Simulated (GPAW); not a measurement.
Crystal: CdI2.

```
I Cd
1.0
     4.24400    0.00000    0.00000
    -2.12200    3.67541    0.00000
     0.00000    0.00000    6.85900
I Cd
2 1
Direct
  0.66667 0.33333 0.75080
  0.33333 0.66667 0.24920
  0.00000 0.00000 0.00000
```

Base run:

| Quantity | Value |
| --- | --- |
| Program | GPAW 26.7.0 |
| Functional | PBEsol |
| Potentials or basis | PAW data sets generated in the run's folder for this functional |
| Cutoff | 600 eV |
| Basis | pw |
| k mesh | 6 × 6 × 3 |
| Occupations | fermi-dirac, width 0.05 eV |
| Spin | no spin polarisation |

Its results: band gap on the k mesh 2.36 eV, indirect (least direct gap 2.52 eV); pressure -0.4 GPa; largest force 0.103 eV/Å.

Question: The run is repeated on the same cell with these changes: functional from PBEsol to LDA; potentials or basis from PAW data sets generated in the run's folder for this functional to the program's PAW data sets (release 1.2.1) made for this functional. What comes out?

Answer: Band gap on the k mesh 2.25 eV, indirect (least direct gap 2.37 eV); pressure -1.8 GPa; largest force 0.229 eV/Å.

Caveats: spin-orbit coupling is left out, which moves the levels of the heavy elements; this functional lacks dispersion, which binds the layers, so the pressure and a relaxed spacing across them are unreliable (some runs).

A k mesh can miss the band edges.

Wall time of the runs with 3 atoms in the input: PBEsol band structure, 4.9 min; LDA band structure, 5.3 min. They ran on one thread of Intel Xeon at 2.5 GHz (Skylake/Cascade Lake). This isn't a like-for-like benchmark. The hosts were shared, so the times are rough.
